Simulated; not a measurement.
**Is this BW structure stable?**

It was relaxed at this level from a Materials Project cell.

All numbers below come from an electronic-structure code, DFT PBE, scalar-relativistic, plane waves, PAW. Cutoff 420 eV, Γ-centred 16×16×16 mesh (4-atom cell), Gaussian smearing of 0.10 eV, no spin polarisation.

```xyz
4
Lattice="1.5897 -4.2527 0.0000 1.5897 4.2527 0.0000 0.0000 0.0000 3.1037" Properties=species:S:1:pos:R:3 pbc="T T T"
B     1.5897    3.7344    0.7759
B     1.5897   -3.7344    2.3278
W     1.5897    1.2302    0.7759
W     1.5897   -1.2302    2.3278
```

Energies over the elements count from the elements' standard structures at the same level, with no fitted energy shifts.

Problem. These tests were run: energy against the elements; random kick, then relaxation without symmetry; phonons at Γ. What do they show?

Solution.

```json
{"test": "energy against the elements", "result": "−0.36 eV/atom"}
{"test": "random kick, then relaxation without symmetry", "result": "returns"}
{"test": "phonons at Γ", "result": "lowest optical mode 151 cm⁻¹"}
```

It fails none of these tests. Competing phases weren't compared here. Phonons away from Γ weren't computed.

These runs have no spin–orbit coupling, which can matter for W. The kick test ran on a coarse mesh. The run for the phonons used a 16×16×16 k mesh and Fermi–Dirac smearing of 0.15 eV.

Wall time of the runs, where recorded: PBE single point (4 atoms), 3.2 s; PBE cell relaxation (4 atoms), 3.2 min; PBE phonon run, 11 min. They ran on one thread of Intel Xeon Platinum 8259CL (Skylake/Cascade Lake). Each time covers all that its run computed. The hosts were shared, so the times are rough. The program was a development build.
